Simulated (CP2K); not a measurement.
Crystal: ZrB.

```
Zr B
1.0
     3.28805    0.00000    0.00000
     1.64402    2.84753    0.00000
     1.64402    0.94918    2.68468
Zr B
1 1
Direct
  0.00000 0.00000 0.00000
  0.50000 0.50000 0.50000
```

Base run:

```yaml
Program: CP2K 2026.2
Functional: PBE
Potentials_or_basis: POTENTIAL_UZH Zr GTH-PBE-q12, B GTH-PBE-q3; TZVP-MOLOPT-PBE-GTH basis
Density_cutoff: 6123 eV
k_mesh: 10 × 10 × 10
Occupations: fermi-dirac, width 0.05 eV
Spin: no spin polarisation
```

Its results: band gap on the k mesh none (metal or under the smearing width); pressure 36.5 GPa.

The run is repeated on the same cell with these changes: functional from PBE to PBEsol. What comes out?

Band gap on the k mesh none (metal or under the smearing width); pressure 31.9 GPa.

PBEsol binds more tightly than PBE, so the same cell stands under less pressure.

Caveats: the pressure on the cell as given is tens of GPa; the basis of atomic orbitals isn't converged, which shifts pressures, moduli and gaps; the potentials were made for another functional, which shifts forces and pressure (some runs).

Not every run made on this cell is shown here.

Wall time of the runs with 2 atoms in the input: PBEsol band structure, 3.2 min; PBE band structure, 3.8 min. They ran on one thread of Intel Xeon Platinum 8259CL (Skylake/Cascade Lake). The times give a sense of scale, and aren't a controlled comparison. The hosts were shared, so the times are rough.
